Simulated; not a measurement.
Lattice vibrations of Al3Cu2 at Γ at 6 GPa

Level of theory: DFT PBE, scalar-relativistic, plane waves, PAW. Cutoff 420 eV, 12×12×8 k-points (Γ-centred), Fermi-Dirac smearing of 0.15 eV. No spin polarisation. Phonons by linear response, acoustic sum rule imposed.

The cell, relaxed at 6 GPa:
```yaml
crystal:
  lattice:
    - [4.07269, 0.00000, 0.00000]
    - [-2.03634, 3.52705, 0.00000]
    - [0.00000, 0.00000, 4.95969]
  atoms:
    - { symbol: Al, position: [0.00000, 0.00000, 0.00000] }
    - { symbol: Al, position: [0.33333, 0.66667, 0.35227] }
    - { symbol: Al, position: [0.66667, 0.33333, 0.64773] }
    - { symbol: Cu, position: [0.33333, 0.66667, 0.84161] }
    - { symbol: Cu, position: [0.66667, 0.33333, 0.15839] }
```

In a metal, frequencies and elastic constants depend on the k mesh and the smearing, soft modes and shear constants most. Other phases may be more stable at this pressure.

Optical modes at Γ; i marks an imaginary frequency:
```tsv
frequency (cm⁻¹)	degeneracy
134	2
162	1
188	1
211	2
285	2
338	2
339	1
372	1
```

All 12 optical modes at Γ are real: no displacement of atoms at fixed cell lowers the energy to second order. Strains and modes at other wave vectors aren't tested by this run.

Whether Al3Cu2 exists in this form wasn't checked.

Cost: 1 run of about 9.6 core-minutes, on Arm Neoverse V1 (shared hosts).